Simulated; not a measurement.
An input for the program (NbC (Niobocarbide)):

The input input.yaml:

```yaml
crystal:
  lattice:
    - [-0.023484, 2.212929, 2.262143]
    - [2.194729, 0.016211, 2.222449]
    - [2.247412, 2.225917, -0.036472]
  atoms:
    - { symbol: Nb, position: [0.0, 0.0, 0.0] }
    - { symbol: C, position: [0.5, 0.5, 0.5] }
hamiltonian:
  xc: { exchange: pbe, correlation: pbe, exx: { coeff: 0.25, omega: 0.3 } }
  pseudopotentials: { kind: paw }
kpoints:
  mp_grid: { grid: [5, 5, 5] }
scf:
  occupations: { method: tetrahedron }
output:
  forces: true
  stress: true
```

Potentials or basis: built-in PAW.

Run with:

```bash
$ dft run input.yaml --threads 2 --pin off --max-ram 5632MiB --backend cpu --events-out ev --progress --plain --runs-dir out
```

Does this run start?

The run stopped without a result. It printed:

Output:

```text
Error: 2 input errors — fix all and re-run
```

Run time: the HSE03 single point behind this (2 atoms in its input) lasted 0.03 s of wall time on 2 threads of Intel Xeon 6975P-C (Granite Rapids). The host was shared, and the program was a development build.
